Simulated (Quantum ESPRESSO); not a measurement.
A run of Quantum ESPRESSO 7.5 is set up as follows.

Contents of run.py:

```python
import numpy as np
from ase.calculators.espresso import Espresso, EspressoProfile
from ase.io import read

atoms = read('POSCAR')

input_data = {
    'control': {'calculation': 'scf', 'prefix': 'pwscf', 'outdir': './tmp', 'tprnfor': True, 'tstress': True, 'disk_io': 'low'},
    'system': {'ecutwfc': 56.0, 'ecutrho': 448.0, 'nbnd': 22, 'occupations': 'smearing', 'smearing': 'fd', 'degauss': 0.00367493},
    'electrons': {'conv_thr': 4e-10, 'electron_maxstep': 120, 'mixing_beta': 0.5},
}
pseudopotentials = {'Ag': 'ag_pbesol_v1.4.uspp.F.UPF', 'Au': 'au_pbesol_v1.uspp.F.UPF'}
profile = EspressoProfile(command='mpirun -n 2 pw.x -nk 2', pseudo_dir='pseudo')
dft = Espresso(profile=profile, input_data=input_data, pseudopotentials=pseudopotentials, kpts=(10, 10, 6), koffset=(0, 0, 0))
from ase.calculators.mixing import SumCalculator
from dftd4.ase import DFTD4
d4 = DFTD4(method='pbesol')
atoms.calc = SumCalculator([dft, d4])

from ase.optimize import BFGS
from ase.filters import FrechetCellFilter
done = BFGS(FrechetCellFilter(atoms), trajectory='opt.traj').run(fmax=0.02, steps=30)
print('converged', done)
print('cell (A)', np.round(atoms.cell.cellpar(), 5))
print(f'energy {atoms.get_potential_energy():.8f} eV')
print('forces (eV/A)')
print(np.round(atoms.get_forces(), 6))
print('stress (eV/A^3, Voigt)')
print(np.round(atoms.get_stress(), 8))
print(f'Fermi level {dft.get_fermi_level():.4f} eV')
print(f'D4 part {d4.get_potential_energy(atoms):.8f} eV')
atoms.write('final.traj')
```

Contents of POSCAR:

```
AgAu
1.0
    2.9351665953      0.0000000000      0.0000000000
   -1.4675832977      2.5419288359      0.0000000000
    0.0000000000      0.0000000000      4.6969050500
Au Ag
1 1
Direct
    0.6666666667      0.3333333333      0.0000000000
    0.0000000000      0.0000000000      0.5000000000
```

Potentials or basis: GBRV 1.5 PBEsol.

Run with:

```bash
$ OMP_NUM_THREADS=1 python run.py
```

**Question.** Predict the space group after relaxing (to 0.05 Å).

**Answer.** P-6m2 (No. 187).

**Question.** Predict the relaxed cell.

**Answer.** a = 2.855 Å, b = 2.855 Å, c = 4.659 Å, α = 90.00°, β = 90.00°, γ = 120.00°.

**Question.** Predict the relaxed volume.

**Answer.** 16.44 Å³/atom.

Step by step:
| step | energy change (eV) | largest force (eV/Å) | pressure (GPa) | volume (Å³) |
| --- | --- | --- | --- | --- |
| 1 | 0.0000 | 0.0000 | -8.33 | 35.04 |
| 2 | -0.0299 | 0.0000 | -6.11 | 34.37 |
| 3 | -0.0575 | 0.0000 | 1.11 | 32.66 |
| 4 | -0.0588 | 0.0000 | 0.03 | 32.87 |
| 5 | -0.0592 | 0.0000 | -0.09 | 32.90 |
| 6 | -0.0603 | 0.0000 | -0.20 | 32.92 |
| 7 | -0.0602 | 0.0000 | -0.06 | 32.89 |

Caveat: pairwise dispersion overbinds metals, which lowers pressure and volume. The run has no spin-orbit coupling, so splittings on Au are missing.

Time and hardware: the PBEsol+D4 cell relaxation behind this (2 atoms in its input) took 2.1 min of wall time on 2 MPI ranks of Arm Neoverse V2. The host was shared with other jobs.
